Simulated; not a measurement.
LuBi under changes of volume

One of the cells (29.848 Å³/atom); the others are scaled copies at fixed shape and fractional positions:

```
CELL_PARAMETERS angstrom
0.00000 3.10197 3.10197
3.10197 0.00000 3.10197
3.10197 3.10197 0.00000
ATOMIC_POSITIONS crystal
Bi 0.00000 0.00000 0.00000
Lu 0.50000 0.50000 0.50000
```

The cell comes from a database or a generator and needn't be the stable form of this composition.

| Property | Result |
| --- | --- |
| Program | unnamed code |
| Functional | PBEsol |
| Potentials or basis | all-electron LAPW, scalar-relativistic |
| Cutoff | 233 eV (chosen from the basis error) |
| Basis error allowed | 0.0005 eV/atom |
| k mesh | 8 × 8 × 8 |
| Occupations | fermi-dirac, width 0.05 eV |
| Spin | no spin polarisation |

```csv
volume (Å³/atom),energy over the lowest point (meV/atom),pressure (GPa)
28.057,4.27,1.8
28.654,0.00,0.4
29.251,0.62,-0.8
29.848,5.66,-1.9
30.445,14.67,-2.9
31.042,?,?
31.639,43.05,-4.6
```

Question: What does the run at 31.042 Å³/atom give?

Answer: Energy over the lowest point 27.26 meV/atom; pressure -3.8 GPa.

Worked out: A Birch-Murnaghan fit of order 3 (a polynomial in V^(-2/3)) to the other rows has its minimum at 28.87 Å³/atom with B0 = V·E''(V) = 61 GPa and B' = 4.1. It gives 27.25 meV/atom at 31.042 Å³/atom, against the run's 27.26, and -dE/dV = -3.8 GPa, against -3.8.

Energies are extrapolated to zero smearing.

Run times: 7 timed runs behind this (PBEsol single point; inputs of 2 atoms) took 17 to 19 s of wall time each (median 17 s), on one thread of Arm Neoverse V1. Launch command: `dft run input.yaml --threads 1 --pin off --max-ram 3072MiB --backend cpu --events-out ev --progress --plain --runs-dir out`. The hosts were shared, and the program was a development build.
